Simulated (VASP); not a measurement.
## MnPd: single point with vdW-DF2

The system is MnPd.

```xyz
2
Lattice="2.8770 0.0000 0.0000 0.0000 2.8770 0.0000 0.0000 0.0000 3.5850" Properties=species:S:1:pos:R:3 pbc="T T T"
Pd    1.4385    1.4385    1.7925
Mn    0.0000    0.0000    0.0000
```

* Program: VASP 6.6.1
* Task: single point
* Functional: vdW-DF2
* Potentials or basis: VASP PAW PBE potentials, release 64 (Pd, Mn_pv)
* Cutoff: 520 eV
* k mesh: 9 × 9 × 8
* Occupations: gaussian, width 0.1 eV
* Spin: collinear spin, ferromagnetic start
* Starting moments: [0.0, 4.0] μB

The pressure is 13.3 GPa, the band gap on the k mesh is none (metal or under the smearing width) and the net moment is 4.26 μB per cell. The site moments are Pd +0.33; Mn +3.79 μB and the valence electrons inside the program's atomic spheres are Pd 9.57; Mn 11.56.

Stress tensor (GPa, compression positive):
```
14.79  0.00  0.00
 0.00 14.79  0.00
 0.00  0.00 10.28
```

Levels at points of the mesh, in eV from the Fermi level:
Spin up:
| k point | band 12 | band 13 | band 14 | band 15 | band 16 | band 17 |
| --- | --- | --- | --- | --- | --- | --- |
| (0.00, 0.00, 0.00) | -0.75 | -0.46 | -0.46 | 4.13 | 10.59 | 10.59 |
| (0.00, 0.00, 0.50) | -1.78 | -1.64 | -1.54 | -1.35 | 15.72 | 15.76 |
Spin down:
```tsv
k point	band 6	band 7	band 8	band 9	band 10	band 11	band 12	band 13
(0.00, 0.00, 0.00)	-4.47	-2.39	-2.39	-1.58	0.36	1.27	2.13	2.17
(0.00, 0.00, 0.50)	-4.05	-2.25	-2.25	-1.53	-1.44	-0.32	1.21	1.21
```

It took 2.4 min on 1 thread of AMD EPYC 7R43 64-Core Processor (Zen 3), with other jobs on the host, peak memory 0.31 GiB.

Caveat: the PAW data sets were made with another functional, which shifts forces and pressure a little.
